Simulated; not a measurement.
Crystal: TiNi.

```xyz
2
Lattice="2.7358 0.0000 0.0000 0.0000 2.7358 0.0000 0.0000 0.0000 3.5814" Properties=species:S:1:pos:R:3 pbc="T T T"
Ni    0.0000    0.0000    0.0000
Ti    1.3679    1.3679    1.7907
```

The cell comes from a database or a generator and needn't be the stable form of this composition.

Base run:

```yaml
Program: an electronic-structure code
Functional: PBE
Potentials_or_basis: built-in PAW
Cutoff: "420 eV (not typed: the program's choice for these potentials)"
k_mesh: 8 × 8 × 6
Occupations: fermi-dirac, width 0.05 eV
Spin: collinear spin, ferromagnetic start
Starting_moments: "[0.25, 0.25] μB"
Fixed_moment: 0.5 μB
```

Its results: pressure 1.0 GPa; site moments Ni +0.14; Ti +0.29 μB.

Q: The run is repeated on the same cell with these changes: fixed moment from 0.5 μB to 2.5 μB; moments at the start from [0.25, 0.25] to [1.25, 1.25]. What comes out?

A: Pressure 8.7 GPa; site moments Ni +0.84; Ti +1.15 μB.

Caveats: the total moment is fixed, so each spin has its own Fermi level; the thresholds are loose for stress.

Timing: of two timed runs behind this (PBE single point; inputs of 2 atoms), the shorter took 2.7 s of wall time and the longer 2.8 s, on 2 threads of Arm Neoverse V2. The hosts were shared, and the program was a development build.
